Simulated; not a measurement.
## Zone-centre phonons of TlI at 11 GPa: input and output

These are results of an electronic-structure code, DFT PBE+D3(BJ), scalar-relativistic, plane waves, PAW, not measurements.

Launched with:
```bash
dft run input.yaml --threads 1 --pin off --max-ram 1228MiB --backend cpu --events-out ev --progress --plain --runs-dir out
```

Input (bare energies are in eV):
```yaml
crystal:
  lattice:
    - [3.8301357367, 0.0, 0.0]
    - [0.0, 3.8301357367, 0.0]
    - [0.0, 0.0, 3.8301357367]
  atoms:
    - { symbol: Tl, position: [0.0, 0.0, 0.0] }
    - { symbol: I, position: [0.5, 0.5, 0.5] }
basis:
  ecutwfc: 420
kpoints:
  mp_grid: { grid: [10, 10, 10] }
hamiltonian:
  xc: pbe
  dispersion: d3bj
scf:
  occupations: { method: gaussian, width: 0.01 }
output:
  eigenvalues: true
phonons:
  method: dfpt
  eigenvectors: true
```

The end of the output:
```
--- Phonons (Γ-DFPT): 2 representative perturbations + reference, on 126 of 1000 k-points (Σ response iterations 6) ---
  k mesh reduced under 8 symmetry operations, with k and −k counted as one. Each operation leaves every solved perturbation unchanged. A smaller set is not used because it would not reduce the number of displacements ...
  ASR residual: 4.585e-5 → 0.000e0 eV/Å²; symmetrization residual: 4.208e-5 eV/Å²
  pairwise dispersion correction: d3bj (s6 = 1.0, s8 = 0.7875, a1 = 0.4289, a2_bohr = 4.4407), with the weights of each atom's references fixed at the reference crystal's, and the forces and stress that the weights' published response gives ...
  ASR residual per site (eV/Å²): 4.59e-5 4.15e-5
  Γ frequencies (cm⁻¹): 0.00 0.00 0.00 86.30 86.30 86.30
  non-analytic LO–TO correction: not included (Born effective charges unavailable; polar crystals: no LO–TO splitting at Γ)
```

Spin–orbit coupling is left out, which matters for heavy elements. Other phases may be more stable at this pressure. The bands were filled as in an insulator; under compression the gap may have closed between mesh points.

Timing: the PBE+D3(BJ) phonon run behind this needed 65 s of wall time on one thread (processor not recorded). The program was a development build.
